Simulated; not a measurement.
All cells below were computed with PBE (plane-wave PAW, no spin polarisation, atoms fixed as given).

Task: Which of them gave these results: gap on the mesh 7.20 eV, pressure 9.7 GPa, largest force 0.52 eV/Å, largest positive Bader charge +2.30 e?
A.
YB2C2 (420 eV, 6×6×9 mesh on the cell that ran, as a rule the primitive one, fermi-dirac 0.1 eV)
Space group P4/mbm (No. 127). a = 5.336 Å, b = 5.336 Å, c = 3.576 Å, α = 90.00°, β = 90.00°, γ = 90.00°
```csv
atom,site,symmetry,x,y,z
C,4h,m.2m,0.1626,0.6626,0.5000
B,4h,m.2m,0.3622,0.8622,0.5000
Y,2a,4/m..,0.0000,0.0000,0.0000
```
B.
CsCdBr3 (420 eV, 4×4×4 mesh on the cell that ran, as a rule the primitive one, fermi-dirac 0.1 eV)
```cif
data_structure
_symmetry_space_group_name_H-M 'P6_3/mmc'
_symmetry_Int_Tables_number 194
_cell_length_a 7.9588
_cell_length_b 7.9588
_cell_length_c 6.8097
_cell_angle_alpha 90.000
_cell_angle_beta 90.000
_cell_angle_gamma 120.000
_cell_volume 373.55
loop_
_atom_site_label
_atom_site_type_symbol
_atom_site_symmetry_multiplicity
_atom_site_Wyckoff_symbol
_atom_site_fract_x
_atom_site_fract_y
_atom_site_fract_z
_atom_site_occupancy
Cs1 Cs 2 d 0.66667 0.33333 0.25000 1
Br1 Br 6 h 0.16670 0.83330 0.25000 1
Cd1 Cd 2 a 0.00000 0.00000 0.00000 1
```
C.
LaF3 (420 eV, 6×6×6 mesh on the cell that ran, as a rule the primitive one, fermi-dirac 0.018 eV)
Space group R-3c:H (No. 167). a = 5.782 Å, b = 5.782 Å, c = 15.996 Å, α = 90.00°, β = 90.00°, γ = 120.00°
| atom | site | symmetry | x | y | z |
| --- | --- | --- | --- | --- | --- |
| F | 18e | .2 | 0.3700 | 0.3700 | 0.2500 |
| La | 6b | -3. | 0.0000 | 0.0000 | 0.0000 |

Result: C. The others gave YB2C2: no gap, 1.4 GPa; CsCdBr3: gap 2.75 eV, -0.7 GPa.

Origins: LaF3, a known structure type with other elements, at an estimated volume; YB2C2, a known structure type with other elements, at an estimated volume; CsCdBr3, a database entry at a rescaled volume.

Time and hardware: 3 timed runs behind this (inputs of 8 to 10 atoms) needed 70 s to 2.4 min of wall time each, on one thread (processor not recorded). The program was a development build.
